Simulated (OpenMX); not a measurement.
Here is an OpenMX 3.8.5 calculation.

Contents of HfS2.dat:

```
System.CurrrentDirectory             ./
System.Name                          HfS2
DATA.PATH                            ./DFT_DATA13
level.of.stdout                      1
level.of.fileout                     0
Species.Number                       2
<Definition.of.Atomic.Species
  Hf  Hf7.0-s3p2d2f2         Hf_PBE13
  S   S7.0-s3p2d2f1          S_PBE13
Definition.of.Atomic.Species>

Atoms.Number                         3
Atoms.SpeciesAndCoordinates.Unit     FRAC
<Atoms.SpeciesAndCoordinates
    1  Hf    0.0000000000    0.0000000000    0.0000000000   6.000  6.000
    2  S     0.3333333333    0.6666666667    0.2360479500   3.000  3.000
    3  S     0.6666666667    0.3333333333    0.7639520500   3.000  3.000
Atoms.SpeciesAndCoordinates>

Atoms.UnitVectors.Unit               Ang
<Atoms.UnitVectors
     3.6396641800    0.0000000000    0.0000000000
    -1.8198320900    3.1520416411    0.0000000000
     0.0000000000    0.0000000000    6.0555624700
Atoms.UnitVectors>

scf.XcType                           GGA-PBE
scf.SpinPolarization                 off
scf.ElectronicTemperature            580.226
scf.energycutoff                     400.0
scf.maxIter                          100
scf.EigenvalueSolver                 band
scf.Kgrid                            9 9 5
scf.Mixing.Type                      rmm-diisk
scf.Init.Mixing.Weight               0.05
scf.Min.Mixing.Weight                0.001
scf.Max.Mixing.Weight                0.3
scf.Mixing.History                   25
scf.Mixing.StartPulay                8
scf.criterion                        1.0e-8
scf.stress.tensor                    on
MD.Type                              nomd
Band.dispersion                      on
Band.Nkpath                          9
<Band.kpath
   11   0.000000  0.000000  0.000000    0.500000  0.000000  0.000000  G M
    7   0.500000  0.000000  0.000000    0.333333  0.333333  0.000000  M K
   13   0.333333  0.333333  0.000000    0.000000  0.000000  0.000000  K G
    6   0.000000  0.000000  0.000000    0.000000  0.000000  0.500000  G A
   11   0.000000  0.000000  0.500000    0.500000  0.000000  0.500000  A L
    7   0.500000  0.000000  0.500000    0.333333  0.333333  0.500000  L H
   13   0.333333  0.333333  0.500000    0.000000  0.000000  0.500000  H A
    6   0.500000  0.000000  0.500000    0.500000  0.000000  0.000000  L M
    6   0.333333  0.333333  0.000000    0.333333  0.333333  0.500000  K H
Band.kpath>
```

Potentials or basis: OpenMX 2013 PBE set, Hf7.0-s3p2d2f2, S7.0-s3p2d2f1, grid cutoff 400 Ry.

Run with:

```sh
$ openmx HfS2.dat -nt 1 > HfS2.std
```

Problem. What does it give for the band gap along the path?

Solution. 1.21 eV, indirect (least direct gap 1.99 eV).

Problem. Predict the Mulliken charges.

Solution. Hf +0.73; S -0.36 e.

Forces in eV/Å, atoms in the order of the input:
```
Hf   0.000  0.000  0.000
S    0.006 -0.001  0.246
S   -0.006  0.001 -0.246
```

Caveat: spin-orbit coupling is left out, which moves the levels of the heavy elements; the basis of atomic orbitals isn't converged, which shifts pressures, moduli and gaps.

**What was measured.**

From “Stress-Tuned Optical Transitions in Layered 1T-MX2 (M= Hf, Zr, Sn; X= S, Se) Crystals”, 2022, arxiv:2210.12074, for a bulk crystal of HfS2: band gap 1.96 eV (indirect).

Measured gap of HfS2: 1.96 eV (indirect; quoted in “Stress-Tuned Optical Transitions in Layered 1T-MX2 (M= Hf, Zr, Sn; X= S, Se) Crystals”, 2022, arxiv:2210.12074). This calculation gives 1.21 eV (-0.75 eV). Spin-orbit coupling on Hf is left out. The value is that of PBE in an atomic basis (OpenMX 2013 PBE set, Hf7.0-s3p2d2f2, S7.0-s3p2d2f1, grid cutoff 400 Ry), whose error adds to the functional's,, without temperature or zero-point motion. Semilocal functionals fall short of measured gaps as a rule. The cell is a database's relaxed one, not the measured one, which moves gaps too.

A run of the PBE band structure behind this (3 atoms in its input) took 3.8 min of wall time on one thread of Arm Neoverse V1. The host was shared, so the time is rough.
